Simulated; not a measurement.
Debugging a convergence test of the k-point mesh of GaCo, space group Pm-3m (the DFT code, driven from Python).

`gaco.vasp`
```text
GaCo
1.0
   2.87800000    0.00000000    0.00000000
   0.00000000    2.87800000    0.00000000
   0.00000000    0.00000000    2.87800000
Ga Co
1 1
Direct
   0.50000000    0.50000000    0.50000000
   0.00000000    0.00000000    0.00000000
```

`kconv_gaco.py`
```python
'''Convergence of GaCo with the k-point mesh.'''

import dft as az
from ase.io import read
import matplotlib.pyplot as plt


def main() -> None:
    atoms = read('gaco.vasp', format='vasp')
    crystal = az.Crystal.from_ase(atoms).moments(Co=2.5)

    base = (
        crystal.calculation()
        .occupations('Fermi-Dirac', width=0.1)
        .functional('lda')
        .pseudopotentials('paw')
        .scf(tolerance=10.0)
        .basis(450)
        .spin('collinear')
        .stress()
    )

    rows = []
    for value in [(3, 3, 3), (4, 4, 4), (5, 5, 5), (6, 6, 6), (8, 8, 8), (10, 10, 10)]:
        summary = base.kpoints(*value).run(threads=1, backend='cpu').report
        rows.append((value, summary['free_energy_ev'] / len(summary['lattice']['sites']), summary['n_iterations'], sum(summary['stress_gpa'][i][i] for i in range(3)) / 3, summary['magnetization_mub'], summary['n_kpoints']))

    print('        mesh   F/atom (eV)    iterations       P (GPa)  moment (muB)      k-points')
    for row in rows:
        print(f'{str(row[0]):>12s}  {row[1]:12.5f}  {row[2]:12d}  {row[3]:12.3f}  {row[4]:12.3f}  {row[5]:12d}')

    # the last row is the reference
    for row in rows[:-1]:
        shift = 1000 * (row[1] - rows[-1][1])
        print(f'{row[0]}: {shift:+.2f} meV/atom' + ('  (within 2 meV)' if abs(shift) < 2 else ''))
    plt.figure(figsize=(4.5, 3))
    plt.plot([str(row[0]) for row in rows], [1000 * (row[1] - rows[-1][1]) for row in rows], 'o-')
    plt.xlabel('mesh')
    plt.ylabel('F - F(last) (meV/atom)')
    plt.tight_layout()
    plt.savefig('kconv.png', dpi=100)


if __name__ == '__main__':
    main()
```

```console
$ python kconv_gaco.py
DeckWarning: output.stress: scf.convergence.dr2_threshold = 1e1 eV is looser than the 2e-10 eV advised for a printed stress (1e-10 eV for each atom of the cell: 2). What an SCF threshold leaves in a stress goes as its square root, and in the free energy as [...]
RunWarning: the starting moments were not kept: the SCF closed with an absolute magnetisation of 7.4e-5 μB, where they sum to 2.5 μB in size (1 site). That is at most 0.1 of that sum. Measured as dr2_m measures the in/out step, that magnetisation stands [...]
        mesh   F/atom (eV)    iterations       P (GPa)  moment (muB)      k-points
   (3, 3, 3)   -4385.23085            10       -14.317         0.000             4
   (4, 4, 4)   -4385.19718             8       -12.111         0.414            10
   (5, 5, 5)   -4385.23141             8       -13.391         0.002            10
   (6, 6, 6)   -4385.22579             9       -13.139         0.011            20
   (8, 8, 8)   -4385.22383            11       -13.066         0.003            35
(10, 10, 10)   -4385.22240             9       -12.993         0.001            56
(3, 3, 3): -8.44 meV/atom
(4, 4, 4): +25.22 meV/atom
(5, 5, 5): -9.00 meV/atom
(6, 6, 6): -3.39 meV/atom
(8, 8, 8): -1.42 meV/atom  (within 2 meV)
```
(Warnings from the package without file and line, shortened, repeats left out.)

The script ran to its end, but the result can't be trusted. Why?

The fault: the SCF tolerance is far too loose. The change:

```diff
--- before
+++ after
@@ -16,3 +16,3 @@
         .pseudopotentials('paw')
-        .scf(tolerance=10.0)
+        .scf(tolerance=1e-07)
         .basis(450)
```

The mended script runs so:

```console
$ python kconv_gaco.py
DeckWarning: output.stress: scf.convergence.dr2_threshold = 1e-7 eV (the SCF's general default) is looser than the 2e-10 eV advised for a printed stress (1e-10 eV for each atom of the cell: 2). What an SCF threshold leaves in a stress goes as its square root, and in the free energy as the threshold itself, and one [...]
RunWarning: the starting moments were not kept: the SCF closed with an absolute magnetisation of 1.1e-6 μB, where they sum to 2.5 μB in size (1 site). That is at most 0.1 of that sum. Measured as dr2_m measures the in/out step, that magnetisation stands 1.2e-12 eV from none, at or under the dr2_threshold of 1.0e-7 eV: [...]
        mesh   F/atom (eV)    iterations       P (GPa)  moment (muB)      k-points
   (3, 3, 3)   -4385.23085            11       -14.400         0.000             4
   (4, 4, 4)   -4385.19895            12       -11.895         0.408            10
   (5, 5, 5)   -4385.23143            12       -13.408         0.000            10
   (6, 6, 6)   -4385.22644            13       -13.271         0.000            20
   (8, 8, 8)   -4385.22384            14       -13.090         0.000            35
(10, 10, 10)   -4385.22281            14       -13.125        -0.000            56
(3, 3, 3): -8.04 meV/atom
(4, 4, 4): +23.85 meV/atom
(5, 5, 5): -8.62 meV/atom
(6, 6, 6): -3.63 meV/atom
(8, 8, 8): -1.03 meV/atom  (within 2 meV)
```
(Warnings from the package without file and line, shortened, repeats left out.)

What to keep in mind:
- The SCF didn't keep the moments it started from (some shrank, vanished or turned); what is printed is the state reached.
- The overall sign of a collinear moment is arbitrary, and semilocal functionals can give small moments to compounds that are paramagnetic.
- Pressure is positive in compression.
- At these settings the cell as given stands under about -13 GPa, so it isn't at this functional's equilibrium volume.
- The starting cell is as deposited in a crystallographic database; the results hold for this polymorph, which needn't be the stable one.
- Shifts are counted from the finest mesh, which is itself no proven limit.
- Timing: 15 s on 1 thread of Arm Neoverse V2, on a shared host, peak memory 0.49 GiB.
